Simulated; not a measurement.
# Two states of VPbO3

```
Pb V O
1.0
     3.79045    3.79045    0.00000
     0.00000    3.79045    4.66025
     3.79045    0.00000    4.66025
Pb V O
2 2 6
Direct
  0.00000 0.00000 0.00000
  0.50000 0.50000 0.50000
  0.21660 0.28340 0.28340
  0.71660 0.78340 0.78340
  0.39490 0.10510 0.10510
  0.89490 0.60510 0.60510
  0.40555 0.59445 0.09445
  0.90555 0.09445 0.59445
  0.40555 0.09445 0.59445
  0.90555 0.59445 0.09445
```

Method: r2SCAN; PAW, plane waves to 500 eV, 5×5×5 Γ-centred mesh, cold occupations (width 0.0373 eV), atoms fixed.

State A: V3 up, V4 up (collinear spin). State B: V3 up, V4 down (collinear spin).

**Question.** Which state is lower, and how do they differ?

**Answer.** State B is lower by 4.4 meV an atom at zero smearing.

```tsv
state	free energy (meV/atom)	largest moment in a small sphere (μB)	net moment (μB/cell)	gap on mesh (eV)	pressure (GPa)	largest force (eV/Å)
A	4.4	0.72	2.00	0.39	0.7	0.74
B	0.0	0.70	0.00	1.12	0.5	0.65
```

Origin: a database entry at a rescaled volume. Caveats: no spin-orbit coupling, which can shift this gap by tenths of an eV; an odd or shifted mesh can miss the band edges, so this level's true gap may be smaller.

Cost: of two timed runs behind this (inputs of 10 atoms), the shorter took 87 s of wall time and the longer 2.1 min, on 2 threads (processor not recorded). The program was a development build.
